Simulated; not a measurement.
GePd:

```
CELL_PARAMETERS angstrom
5.78200 0.00000 0.00000
0.00000 3.48100 0.00000
0.00000 0.00000 6.25900
ATOMIC_POSITIONS crystal
Pd 0.49500 0.75000 0.33400
Pd 0.50500 0.25000 0.66600
Pd 0.00500 0.25000 0.83400
Pd 0.99500 0.75000 0.16600
Ge 0.31000 0.75000 0.92500
Ge 0.69000 0.25000 0.07500
Ge 0.19000 0.25000 0.42500
Ge 0.81000 0.75000 0.57500
```

* Program: an electronic-structure code
* Task: single point
* Functional: PBEsol
* Potentials or basis: built-in PAW
* Cutoff: 420 eV (not typed: the program's choice for these potentials)
* k mesh: 5 × 8 × 5
* Occupations: fermi-dirac, width 0.05 eV
* Spin: no spin polarisation

On this cell: pressure 3.8 GPa; largest force 2.252 eV/Å; band gap on the k mesh none (metal or under the smearing width).

The same run follows on a disturbed copy (atoms moved at random, drawn with an rms of 0.05 Å):

```xyz
8
Lattice="5.7820 0.0000 0.0000 0.0000 3.4810 0.0000 0.0000 0.0000 6.2590" Properties=species:S:1:pos:R:3 pbc="T T T"
Pd    2.8619    2.6173    2.1265
Pd    2.8693    0.8642    4.2008
Pd    0.0468    0.8500    5.2174
Pd    5.7523    2.5770    1.0834
Ge    1.8232    2.5816    5.7778
Ge    3.9526    0.8978    0.4665
Ge    1.0794    0.8618    2.6635
Ge    4.6801    2.5701    3.5837
```

Problem. What changes?

Solution. The energy (extrapolated to zero smearing) moves by -13.5 meV/atom; pressure 3.1 GPa; largest force 2.505 eV/Å; band gap on the k mesh none (metal or under the smearing width).

Forces in eV/Å, atoms in the order of the input:
```
Pd  -0.452 -0.031 -2.463
Pd   0.563 -0.075  2.010
Pd  -0.116 -0.098 -1.791
Pd  -0.040  0.210  1.553
Ge   0.479  0.102 -0.057
Ge  -0.612 -0.195  0.405
Ge  -1.055 -0.024 -0.487
Ge   1.233  0.110  0.831
```

Stress tensor (GPa, compression positive):
```
3.89 0.06 1.03
0.06 1.63 0.30
1.03 0.30 3.70
```

Caveats: the PAW data sets come from PBE, with cores solved anew for the run's functional, which leaves a small shift of forces and pressure; forces of over 1 eV/Å show positions far from the minimum, so gaps and moduli don't describe the material at rest (some runs).

Timing: of two timed runs behind this (PBEsol single point; inputs of 8 atoms), the shorter took 4 s of wall time and the longer 9.8 s, on 4 threads of Intel Xeon 6975P-C (Granite Rapids). Launch command: `dft run input.yaml --threads 4 --pin off --max-ram 11264MiB --backend cpu --events-out ev --progress --plain --runs-dir out`. The hosts were shared with other jobs. The program was a development build.
